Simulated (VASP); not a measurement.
Input of a VASP 6.6.1 run:

The input INCAR:

```
SYSTEM = BeCo
PREC = Accurate
ENCUT = 520
EDIFF = 1E-6
ISMEAR = -1
SIGMA = 0.03
LREAL = .False.
LASPH = .True.
NELM = 150
ALGO = Normal
ISIF = 2
LWAVE = .False.
LCHARG = .True.
ISPIN = 2
MAGMOM = 0 -2
LORBIT = 11
LMAXMIX = 4
GGA = CA
LELF = .True.
LVHAR = .True.
NBANDS = 16
```

Contents of KPOINTS:

```
regular mesh
0
Gamma
  13 13 13
  0 0 0
```

POSCAR

```
BeCo
1.0
    2.5717533100      0.0000000000      0.0000000000
    0.0000000000      2.5717533100      0.0000000000
    0.0000000000      0.0000000000      2.5717533100
Be Co
1 1
Direct
    0.0448993298      0.0448993298      0.0448993298
    0.5000000000      0.5000000000      0.5000000000
```

Potentials or basis: VASP PAW LDA potentials, release 64 (Be, Co).

Command:

```sh
$ cat potpaw_LDA.64/Be/POTCAR potpaw_LDA.64/Co/POTCAR > POTCAR
$ mpirun -np 1 vasp_std > vasp.out
```

**Question.** Predict the site moments.

**Answer.** Be +0.02; Co -0.38 μB.

**Question.** Predict the net moment.

**Answer.** -0.37 μB per cell.

**Question.** What does it give for the band gap on the k mesh?

**Answer.** None (metal or under the smearing width).

**Question.** What does it give for the pressure?

**Answer.** -4.3 GPa.

Stress tensor (GPa, compression positive):
```
-4.31  2.46  2.46
 2.46 -4.31  2.46
 2.46  2.46 -4.31
```

Caveat: forces of over 1 eV/Å show positions far from the minimum, so gaps and moduli don't describe the material at rest.

Cost: the LDA single point behind this (2 atoms in its input) took 63 s of wall time on one MPI rank of AMD EPYC 9R45 (Zen 5). The host was shared with other jobs.
